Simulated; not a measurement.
Crystal: YCo5.

```
Y Co
1.0
     4.94200    0.00000    0.00000
    -2.47100    4.27990    0.00000
     0.00000    0.00000    3.97600
Y Co
1 5
Direct
  0.00000 0.00000 0.00000
  0.00000 0.50000 0.50000
  0.50000 0.50000 0.50000
  0.50000 0.00000 0.50000
  0.66667 0.33333 0.00000
  0.33333 0.66667 0.00000
```

Base run:

```yaml
Program: an electronic-structure code
Functional: PBE
Potentials_or_basis: built-in PAW
Cutoff: "420 eV (not typed: the program's choice for these potentials)"
k_mesh: 5 × 5 × 6
Occupations: fermi-dirac, width 0.05 eV
Spin: collinear spin, ferromagnetic start
Starting_moments: "[0.0, 2.5, 2.5, 2.5, 2.5, 2.5] μB"
Fixed_moment: 12.5 μB
```

Its results: pressure 9.2 GPa; site moments Y +0.25; Co +2.30, +2.25 μB.

**Question.** The run is repeated on the same cell with these changes: fixed moment from 12.5 μB to 15 μB; moments at the start from [0.0, 2.5, 2.5, 2.5, 2.5, 2.5] to [0.0, 3.0, 3.0, 3.0, 3.0, 3.0]. What comes out?

**Answer.** Pressure 16.6 GPa; site moments Y +0.52; Co +2.56, +2.51 μB.

Caveats: the total moment is fixed, so each spin has its own Fermi level; the thresholds are loose for stress.

Of two timed runs behind this (PBE single point; inputs of 6 atoms), the shorter needed 11 s of wall time and the longer 12 s, on 2 threads of Arm Neoverse V1. The hosts were shared, so the times are rough. The program was a development build.
